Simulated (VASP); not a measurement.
Crystal: LiHF2.

```
CELL_PARAMETERS angstrom
2.54750 -1.53490 0.00000
2.54750 1.53490 0.00000
-2.52694 0.00000 4.20152
ATOMIC_POSITIONS crystal
Li 0.00000 0.00000 0.00000
H 0.00000 0.00000 0.50000
F 0.20980 0.20980 0.75070
F 0.79020 0.79020 0.24930
```

The cell comes from a database or a generator and needn't be the stable form of this composition.

- Program: VASP 6.6.1
- Task: relaxation of cell and atoms
- Functional: PBEsol
- Potentials or basis: VASP PAW PBE potentials, release 64 (Li_sv, H, F)
- Cutoff: 600 eV
- k mesh: 8 × 8 × 6
- Occupations: fermi-dirac, width 0.03 eV
- Spin: no spin polarisation

At the start: pressure -0.1 GPa; volume 8.21 Å³/atom.

**Question.** Where does the relaxation end?

**Answer.** Over 40 steps the energy falls by 13.7 meV/atom and the volume is 8.38 Å³/atom (+2.0 %); space group C2/m (No. 12, to 0.05 Å).

Step by step:
| step | energy change (eV) | largest force (eV/Å) | pressure (GPa) | volume (Å³) |
| --- | --- | --- | --- | --- |
| 1 | 0.0000 | 0.1658 | -0.10 | 32.86 |
| 2 | -0.0070 | 0.1368 | -0.72 | 32.83 |
| 3 | -0.0088 | 0.3363 | -1.23 | 32.81 |
| 4 | -0.0121 | 0.3193 | -1.07 | 32.75 |
| 5 | -0.0205 | 0.2754 | -0.58 | 32.57 |
| 6 | -0.0296 | 0.2148 | 0.48 | 32.19 |
| 7 | -0.0303 | 0.1999 | 0.94 | 32.03 |
| 8 | -0.0327 | 0.1136 | 1.04 | 32.15 |
| 9 | -0.0338 | 0.1825 | 1.22 | 32.31 |
| 10 | -0.0353 | 0.1635 | 0.88 | 32.46 |
| 11 | -0.0382 | 0.1129 | -0.06 | 32.90 |
| 12 | -0.0359 | 0.1182 | -1.79 | 33.81 |
| 13 | -0.0386 | 0.0962 | -0.55 | 33.15 |
| 14 | -0.0396 | 0.0913 | -0.52 | 33.18 |
| 15 | -0.0420 | 0.0817 | -0.41 | 33.27 |
| 16 | -0.0454 | 0.0702 | -0.28 | 33.45 |
| 17 | -0.0461 | 0.0481 | -0.22 | 33.80 |
| 18 | -0.0468 | 0.0486 | -0.19 | 33.65 |
| 19 | -0.0486 | 0.1768 | -0.65 | 33.64 |
| 20 | -0.0486 | 0.1643 | -0.63 | 33.64 |
| 21 | -0.0497 | 0.1504 | -0.50 | 33.59 |
| 22 | -0.0522 | 0.1202 | -0.16 | 33.44 |
| 23 | -0.0535 | 0.1063 | 0.42 | 33.14 |
| 24 | -0.0536 | 0.1068 | 0.30 | 33.20 |
| 25 | -0.0541 | 0.0137 | 0.46 | 33.26 |
| 26 | -0.0541 | 0.0224 | 0.46 | 33.26 |
| 27 | -0.0545 | 0.0152 | 0.20 | 33.37 |
| 28 | -0.0546 | 0.0126 | 0.03 | 33.44 |
| 29 | -0.0546 | 0.0125 | 0.04 | 33.47 |
| 30 | -0.0545 | 0.0131 | -0.14 | 33.53 |
| 31 | -0.0546 | 0.0124 | -0.06 | 33.49 |
| 32 | -0.0546 | 0.0124 | -0.03 | 33.48 |
| 33 | -0.0546 | 0.0119 | -0.03 | 33.49 |
| 34 | -0.0546 | 0.0173 | -0.02 | 33.49 |
| 35 | -0.0547 | 0.0380 | 0.03 | 33.50 |
| 36 | -0.0547 | 0.0366 | 0.02 | 33.50 |
| 37 | -0.0547 | 0.0304 | 0.01 | 33.50 |
| 38 | -0.0547 | 0.0184 | -0.03 | 33.51 |
| 39 | -0.0548 | 0.0063 | -0.11 | 33.52 |
| 40 | -0.0548 | 0.0035 | -0.08 | 33.52 |

Final structure:
```
Li H F
1.0
     2.55853   -1.48999   -0.21903
     2.55853    1.48999   -0.21903
    -2.90029    0.00000    4.64422
Li H F
1 1 2
Direct
  0.00000 0.00000 0.00000
  0.00000 0.00000 0.50000
  0.18023 0.18023 0.76045
  0.81977 0.81977 0.23955
```

Caveat: the cutoff is under 1.25 times the usual one of these potentials, so pressure, stress and relaxed cells hold a basis-set (Pulay) error; the PAW data sets were made with another functional, which shifts forces and pressure a little.

Cost: the PBEsol cell relaxation behind this (4 atoms in its input) took 9.4 min on one MPI rank of Intel Xeon 6975P-C (Granite Rapids). Launch command: `mpirun -np 1 vasp_std > vasp.out`. The host was shared with other jobs.
